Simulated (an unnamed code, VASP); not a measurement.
**AgO in VASP and in the unnamed code**

```
Ag O
1.0
     0.00000    2.39184    2.39184
     2.39184    0.00000    2.39184
     2.39184    2.39184    0.00000
Ag O
1 1
Direct
  0.00000 0.00000 0.00000
  0.75000 0.75000 0.75000
```

Change from the starting cell: volume scaled by 0.98.

Alike in both runs: task single point; functional PBE; k mesh 10 × 10 × 10; occupations fermi-dirac, width 0.05 eV; no spin polarisation.

|  | VASP | unnamed code |
| --- | --- | --- |
| version | VASP 6.6.1 | unnamed code |
| potentials or method | VASP PAW PBE potentials, release 64 (Ag, O) | unnamed-code PAW |
| plane-wave cutoff (eV) | 520 | 420 |
| valence electrons in the cell | 17 | 25 |

The unnamed code gave:

```
gap on the k mesh at the Fermi level (eV) : none
pressure (GPa)                            : 21.6
```

Task: Estimate VASP's values.

Result: gap on the k mesh at the Fermi level (eV): none; pressure (GPa): 21.5.

A gap of «none» marks a metal or a gap that the smearing closes. The two sets of potentials don't hold the same shells in valence.

Caveats: an odd number of electrons without spin polarisation forces a metal; a magnetic or distorted state may lie lower; the pressure holds a Pulay correction of +0.5 GPa for the finite cutoff (unnamed code).

Run times:

|  | VASP | unnamed code |
| --- | --- | --- |
| wall time | not given | 3.7 s |
| run on | 1 core | 1 thread |
| processor | Intel Xeon Platinum 8488C (Sapphire Rapids) | Intel Xeon at 2.3 GHz |
| launch command | `mpirun -np 1 vasp_std > vasp.out` | `dft run input.yaml --threads 1 --pin off --max-ram 3584MiB --backend cpu --events-out ev --progress --plain --runs-dir out` |

Each run was timed once on a host shared with other jobs, which can slow it. A run may also have computed things that aren't shown. The unnamed code was a development build. These times show the scale of the cost.
